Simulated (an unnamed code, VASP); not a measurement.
**One calculation of BaS, two programs**

```
Ba S
1.0
     0.00000    3.19375    3.19375
     3.19375    0.00000    3.19375
     3.19375    3.19375    0.00000
Ba S
1 1
Direct
  0.00000 0.00000 0.00000
  0.50000 0.50000 0.50000
```

Alike in both runs: task relaxation of cell and atoms; functional BLYP; k mesh 7 × 7 × 7; occupations fermi-dirac, width 0.05 eV; no spin polarisation.

```csv
,VASP,unnamed code
version,VASP 6.6.1,unnamed code
potentials or method,"VASP PAW PBE potentials, release 64 (Ba_sv, S), cutoff 600 eV","all-electron LAPW, scalar-relativistic"
```

|  | VASP | unnamed code | unnamed code less VASP |
| --- | --- | --- | --- |
| relaxed volume (Å³/atom) | 35.35 | 34.90 | -0.448 |
| relaxed cell length with the largest relative difference (Å) | 4.641 | 4.622 | -0.0197 |
| energy change over the relaxation (meV/atom) | -30 | -21 | +9.0 |

The unnamed code ran all-electron here, so the differences hold the error of VASP's frozen core and of both bases.

Caveats: the PAW data sets were made with another functional, which shifts forces and pressure a little (VASP). A k mesh can miss the band edges. BLYP gives volumes clearly too large for solids.

Run times:

- unnamed code: 12 s of wall time on 1 thread of an Arm Neoverse V2, started by `dft run input.yaml --threads 1 --pin off --max-ram 3072MiB --backend cpu --events-out ev --progress --plain --runs-dir out`.

Each run was timed once on a host shared with other jobs, which can slow it. The unnamed code's time covers its whole relaxation, of 5 steps. The unnamed code was a development build.
